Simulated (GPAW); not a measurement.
# HfTe2 (P-3m1) in GPAW: single point with PBE

Aim: the single point of HfTe2 with PBE.

Program: GPAW 26.7.0. These are calculated values, not measurements. Logs are shortened: lines on timing, memory, paths and dates and some standing lists are left out, and cuts for length are marked. The log counts tension as positive stress, the text compression.

## 1. The structure

Symmetry: P-3m1, No. 164, trigonal system. Conventional cell: a = 3.992 Å, b = 3.992 Å, c = 7.032 Å, α = 90.00°, β = 90.00°, γ = 120.00°. Hf (site symmetry -3m) has 6 Te at 2.89 Å as nearest neighbours. Te (site symmetry 3m) has 3 Hf at 2.89 Å as nearest neighbours.

The cell is a database's computed one.

## 2. Single point, PBE

run.py reads:

```python
from ase import Atoms
from ase.dft.bandgap import bandgap
from ase.io import write
from ase.units import GPa
from gpaw import GPAW, PW

atoms = Atoms(['Hf', 'Te', 'Te'],
              cell=[[3.9924001523, 0.0, 0.0],
                    [-1.9962000762, 3.457519954, 0.0],
                    [0.0, 0.0, 7.03236271]],
              scaled_positions=[[0.0, 0.0, 0.0],
                                [0.6666666667, 0.3333333333, 0.75269935],
                                [0.3333333333, 0.6666666667, 0.24730065]],
              pbc=True)

calc = GPAW(mode=PW(600),
            xc='PBE',
            kpts={'size': (8, 8, 4), 'gamma': True},
            occupations={'name': 'methfessel-paxton', 'order': 0, 'width': 0.05},
            nbands=24,
            convergence={'density': 1e-05, 'energy': 1e-05},
            maxiter=150,
            txt='gpaw.txt')
atoms.calc = calc
energy = atoms.get_potential_energy()
forces = atoms.get_forces()
stress = atoms.get_stress()
calc.write('gs.gpw')
write('result.traj', atoms)
print(f'Energy: {energy:.6f} eV')
print('Forces (eV/A):')
print(forces.round(4))
print('Stress (GPa):', (stress / GPa).round(3))
print('Fermi level:', round(calc.get_fermi_level(), 4), 'eV')
print(f'Gap: {bandgap(calc)[0]:.4f} eV, direct: {bandgap(calc, direct=True)[0]:.4f} eV')
```

Potentials or basis: GPAW PAW data sets (gpaw-data 1.2.1), pw.

Run with:

```sh
> OMP_NUM_THREADS=1 python run.py
```

gpaw.txt:

```text
__  _  _
 | _ |_)|_||  |
 |__||  | ||/\| - 26.7.0

Input parameters:
  mode=PW(ecut=600.0),
  convergence={'density': 1e-05, 'energy': 1e-05},
  kpts=MonkhorstPack(size=(8, 8, 4), gamma=True),
  maxiter=150,
  nbands=24,
  occupations=Occupations(name='methfessel-paxton', order=0, width=0.05),
  xc=XC(name='PBE')

Diagonalizing LCAO Hamiltonian
Converting LCAO to pw mode

             Te

         Te

       Hf

Atoms  # Å, Bohr magnetons
|   | symbol |         x |        y |        z |    initial magnetic moments |
|---|--------|-----------|----------|----------|-----------------------------|
| 0 |     Hf |  0.000000 | 0.000000 | 0.000000 | ( 0.0000,  0.0000,  0.0000) |
| 1 |     Te |  1.996200 | 1.152507 | 5.293255 | ( 0.0000,  0.0000,  0.0000) |
| 2 |     Te | -0.000000 | 2.305013 | 1.739108 | ( 0.0000,  0.0000,  0.0000) |

Unit cell  # Å
| periodic |         x |        y |        z |  lengths |     angles |
|----------|-----------|----------|----------|----------|------------|
|      yes |  3.992400 | 0.000000 | 0.000000 | 3.992400 |  90.000000 |
|      yes | -1.996200 | 3.457520 | 0.000000 | 3.992400 |  90.000000 |
|      yes |  0.000000 | 0.000000 | 7.032363 | 7.032363 | 120.000000 |

Number of symmetries: 12
Symmetry operations  # r_c * U_cc + t_c -> r_c
|    | kind |            matrix            |
|----|------|------------------------------|
|  0 |  σ   |  1, 1, 0,  0,-1, 0,  0, 0, 1 |
|  1 |  S6  |  1, 1, 0, -1, 0, 0,  0, 0,-1 |
|  2 |  E   |  1, 0, 0,  0, 1, 0,  0, 0, 1 |
|  3 |  C2  |  1, 0, 0, -1,-1, 0,  0, 0,-1 |
|  4 |  C2  |  0, 1, 0,  1, 0, 0,  0, 0,-1 |
|  5 |  C3  |  0, 1, 0, -1,-1, 0,  0, 0, 1 |
|  6 |  S6  |  0,-1, 0,  1, 1, 0,  0, 0,-1 |
|  7 |  σ   |  0,-1, 0, -1, 0, 0,  0, 0, 1 |
|  8 |  σ   | -1, 0, 0,  1, 1, 0,  0, 0, 1 |
|  9 |  i   | -1, 0, 0,  0,-1, 0,  0, 0,-1 |
| 10 |  C3  | -1,-1, 0,  1, 0, 0,  0, 0, 1 |
| 11 |  C2  | -1,-1, 0,  0, 1, 0,  0, 0,-1 |

BZ-sampling:
  Number of BZ points: 256
  Number of IBZ points: 35

  Monkhorst-Pack size: [8, 8, 4]
  Monkhorst-Pack shift: [0.0625, 0.0625, 0.125]

K-points  # in reciprocal-cell coordinates
|     |                                coordinates |     weight |
|-----|--------------------------------------------|------------|
|   0 | (  0.00000000,   0.00000000,   0.00000000) | 0.00390625 |
|   1 | (  0.00000000,   0.00000000,   0.25000000) | 0.00781250 |
|   2 | (  0.00000000,   0.00000000,   0.50000000) | 0.00390625 |
|   3 | (  0.12500000,   0.00000000,  -0.25000000) | 0.02343750 |
|   4 | (  0.12500000,   0.00000000,   0.00000000) | 0.02343750 |
|   5 | (  0.12500000,   0.00000000,   0.25000000) | 0.02343750 |
|   6 | (  0.12500000,   0.00000000,   0.50000000) | 0.02343750 |
|   7 | (  0.25000000,  -0.12500000,   0.00000000) | 0.02343750 |
|   8 | (  0.25000000,  -0.12500000,   0.25000000) | 0.04687500 |
|   9 | (  0.25000000,  -0.12500000,   0.50000000) | 0.02343750 |
| ... |                                            |            |
|  34 | (  0.50000000,   0.50000000,   0.50000000) | 0.01171875 |

Plane wave coefficients: 3258
Cutoff: 600.0 eV

Spin-components: 1 (collinear spins)
Bands:           24
Projectors:      16
Spin-degeneracy: 2
Datatype:        complex128

Parallelization:
  kpt:    1
  domain: 1
  band:   1

Density:
  Valence electrons: 24.0
  Components: 1
  Grid points: [24 24 40]
  Charge: 0.0  # |e|

Potential:
  Grid points: [24 24 40]

species:
  Hf:
    name:    Hafnium
    Z:       72.0
    valence: 12
    core:    60
    charge:  0.0  # [|e|]
    compensation charges:
      type: gauss
      rc: 0.41  # [Å]
      lmax: 2
    cutoffs:
      filter: 2.36  # [Å]
      core: 4.02  # [Å]
    projectors
    | kind |    occ | energy [eV] | rcut [Å] |
    |------|--------|-------------|----------|
    |   5s |  2.000 |     -66.831 |    1.397 |
    |   6s |  2.000 |      -5.097 |    1.397 |
    |   5p |  6.000 |     -35.599 |    1.307 |
    |   6p |  0.000 |      -1.401 |    1.307 |
    |   5d |  2.000 |      -2.699 |    1.334 |
    |    d |        |      24.513 |    1.334 |

    Using partial waves for Hf as LCAO basis

  Te:
    name:    Tellurium
    Z:       52.0
    valence: 6
    core:    46
    charge:  0.0  # [|e|]
    compensation charges:
      type: gauss
      rc: 0.36  # [Å]
      lmax: 2
    cutoffs:
      filter: 2.09  # [Å]
      core: 3.17  # [Å]
    projectors
    | kind |    occ | energy [eV] | rcut [Å] |
    |------|--------|-------------|----------|
    |   5s |  2.000 |     -15.089 |    1.180 |
    |   5p |  4.000 |      -5.955 |    1.196 |
    |    s |        |      12.123 |    1.180 |
    |    p |        |      21.256 |    1.196 |
    |    d |        |       0.000 |    1.238 |

    Using partial waves for Te as LCAO basis

Reference energy: -779467.482143  # eV

eigensolver:
  PPCG
  Converge bands: occupied
  niter=2

density mixing:
  MSR1-Mixer
  Pratt-step length: 0.05
  Maximum mixing coefficient: 0.75
  Old densities: 10
  SVD Regularization: 0.005
  Good broyden scale: 1.0
  Trust region scale: 1.0
  Backstep threshold: 4.0
  History deletion threshold: 6.0
  Fourier metric: weight=20.0, sigma=0.015

occupation numbers:
  Methfessel-Paxton:
    width: 0.0500  # eV
    order: 0

poisson solver:
  ecut: 4800.0  # eV

xc functional:
  name: PBE with 2 nearest neighbor stencil

convergence criteria:
- Maximum integral of absolute [dens]ity change: 1e-05 electrons / valence electron
- Maximum [total energy] change in last 3 cyles: 1e-05 eV / valence electron
- Maximum integral of absolute [eigenst]ate change: 4e-08 eV^2 / valence electron
maximum number of iterations: 150

SCF iterations
|iter     | |      energy | eigst |  dens |
|---------|-|-------------|-------|-------|
|iter:   1| |  -16.655903 | -0.25 |       |
|iter:   2| |  -16.589834 | -2.24 | -1.14 |
|iter:   3| |  -16.419232 | -1.92 | -1.18 |
|iter:   4| |  -16.418956 | -2.75 | -1.59 |
|iter:   5| |  -16.419898 | -3.71 | -1.93 |
|iter:   6| |  -16.417854 | -3.93 | -2.16 |
|iter:   7| |  -16.417867 | -5.42 | -3.12 |
|iter:   8| |  -16.417868c| -6.63 | -3.77 |
|iter:   9| |  -16.417868c| -7.90c| -4.35 |
|iter:  10| |  -16.417868c| -8.62c| -5.24c|

Converged in 10 steps
Energy contributions relative to reference atoms: (reference = -779467.482143)

Energy contributions:
  Kinetic:          24.422186
  Coulomb:         -25.704363
  Zero:             -0.120126
  External:          0.000000
  Xc:              -15.014730
  Entropy:          -0.001670
  Spinorbit:         0.000000
  ----------------------------
  Free energy:     -16.418702
  Extrapolated:    -16.417868

dipole moment: (-7.248316, -12.554451, -25.534907)  # |e|*Ang

Fermi level: 5.806
Eigenvalues  # (at kpt = [0.000, 0.000, 0.000])
| band index |      eig [eV] | occ [0-2] |
|------------|---------------|-----------|
|          0 |       -57.104 |     2.000 |
|        ... |               |           |
|          2 |       -25.885 |     2.000 |
|          3 |       -25.884 |     2.000 |
|          4 |        -6.274 |     2.000 |
|          5 |        -5.000 |     2.000 |
|          6 |         0.844 |     2.000 |
|          7 |         3.569 |     2.000 |
[... 8 lines left out ...]
|         16 |         9.759 |     0.000 |
|         17 |         9.937 |     0.000 |
|        ... |               |           |
|         23 |        16.562 |     0.000 |

No gap
No difference between direct/indirect transitions

Forces  # eV/Ang
|        x |        y |        z |
|----------|----------|----------|
| -0.00000 |  0.00000 |  0.00000 |  # Hf   0
|  0.00000 |  0.00000 | -0.20361 |  # Te   1
| -0.00000 | -0.00000 |  0.20361 |  # Te   2

Stress tensor  # eV/Ang^3
|         x |         y |         z |
|-----------|-----------|-----------|
| -0.000630 | -0.000000 |  0.000000 |
| -0.000000 | -0.000630 |  0.000000 |
|  0.000000 |  0.000000 | -0.008333 |

# Writing to gs.gpw (mode='')
```

Run time: 43 s. Hardware: 1 thread of Intel Xeon Platinum 8175M at 2.50GHz (Skylake/Cascade Lake), shared host; peak memory 0.23 GiB.

Results:

```yaml
Free_energy: -16.4187 eV
Pressure: 0.5 GPa
Largest_force: 0.204 eV/Å
Band_gap_on_the_k_mesh: none (metal or under the smearing width)
```

Forces on the atoms (eV/Å):
```
Hf   0.000  0.000  0.000
Te   0.000  0.000 -0.204
Te   0.000  0.000  0.204
```

Levels at points of the mesh, in eV from the Fermi level:
```
           k point  band 9  band 10  band 11  band 12  band 13  band 14  band 15  band 16
(0.00, 0.00, 0.00)   -2.24    -0.27     0.26     0.26     0.82     0.84     0.84     3.95
(0.00, 0.00, 0.50)   -2.20    -2.20     0.13     0.13     0.83     0.83     1.30     4.27
(0.50, 0.50, 0.00)   -2.64    -2.37    -2.25    -1.33     0.09     2.28     2.30     3.39
(0.50, 0.50, 0.50)   -2.61    -2.37    -1.38    -1.10    -0.11     2.28     2.32     3.76
```

Caveat: this functional lacks dispersion, which binds the layers, so the pressure and a relaxed spacing across them are unreliable. The run has no spin-orbit coupling, so splittings on Hf, Te are missing.
